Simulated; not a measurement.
BiBr3: opening a crack plane

BiBr3, C2/m, a = 7.153 Å, b = 12.396 Å, c = 6.855 Å, β = 110.2°. The structure is a COD entry; whether it is the stable form wasn't checked. The program: PBE+D3(BJ), PAW, 420 eV, Γ-centred 4×4×2 mesh on 16 atoms, Gaussian smearing 0.05 eV; no spin polarisation. One cut on (001) per cell of 16 atoms is opened rigidly by x, between planes of Br and Br that stand 3.06 Å apart; y is the energy per area (44.334 Å², 1 eV/Å² = 16.02 J/m²).

```
x (Å) y (J/m²)
 0.00     0.000
 0.25     0.008
 0.50     0.025
 0.75     0.046
 1.00     0.065
 1.50     0.099
 2.00     0.123
 3.00         ?
 4.50     0.168
 6.00     0.175
```

Question: Fit the universal binding curve y = W[1 − (1 + x/l) e^(−x/l)] to the other rows, give the peak stress, and predict the missing value.

Answer: Least squares gives W = 0.173 J/m² and l = 0.777 Å. The stress dy/dx peaks at x = l with W/(e l) = 0.8 GPa, for rigid faces. The last row already stands above W and still climbs, so W understates the work of separation. At x = 3.00: x/l = 3.861, y = 0.155 J/m². The run gave 0.151 J/m², so the fit is 0.004 J/m² too high, 2.3 % of the span of the series, against an rms of 0.002 J/m² on the fitted rows. One length l has to serve both the bottom of the well and the tail, and here they ask for different ones.

Spin–orbit coupling is left out, which can shift energies with elements as heavy as these.

Cost: 12 runs of about 11 core-minutes in all, on Arm Neoverse V1 (shared hosts).